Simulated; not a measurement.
The system is MgTe.

```
Te Mg
1.0
     4.52000    0.00000    0.00000
    -2.26000    3.91443    0.00000
     0.00000    0.00000    7.33000
Te Mg
2 2
Direct
  0.66667 0.33333 0.88500
  0.33333 0.66667 0.38500
  0.66667 0.33333 0.50000
  0.33333 0.66667 0.00000
```

| Quantity | Value |
| --- | --- |
| Program | unnamed code |
| Task | relaxation of cell and atoms |
| Functional | PBE |
| Potentials or basis | built-in PAW |
| Cutoff | 420 eV (not typed: the program's choice for these potentials) |
| k mesh | 7 × 7 × 4 |
| Occupations | fermi-dirac, width 0.05 eV |
| Spin | no spin polarisation |

At the start: volume 32.42 Å³/atom.

Where does the relaxation end?

It ends after 5 steps and the volume is 34.51 Å³/atom (+6.4 %); space group P6_3mc (No. 186, to 0.05 Å).

The path:
```tsv
step	energy change (eV)	largest force (eV/Å)	volume (Å³)
1	0.0000	0.2334	129.69
2	-0.0587	0.0771	141.73
3	-0.0710	0.0033	138.36
4	-0.0713	0.0030	138.05
5	-0.0719	0.0030	138.05
```

Final structure:
```
CELL_PARAMETERS angstrom
4.60836 0.00000 0.00000
-2.30418 3.99096 0.00000
0.00000 0.00000 7.50633
ATOMIC_POSITIONS crystal
Te 0.66667 0.33333 0.88058
Te 0.33333 0.66667 0.38058
Mg 0.66667 0.33333 0.50442
Mg 0.33333 0.66667 0.00442
```

Caveat: the plane-wave basis is chosen anew once the cell has moved, so the energies of steps on either side of that aren't comparable.

Timing: a run of the PBE cell relaxation behind this (4 atoms in its input) needed 28 s on one thread of Intel Xeon at 2.3 GHz, with a peak memory of 0.42 GiB. Command: `dft run input.yaml --threads 1 --pin off --max-ram 3584MiB --backend cpu --events-out ev --progress --plain --runs-dir out`. The host was shared with other jobs. The program was a development build.
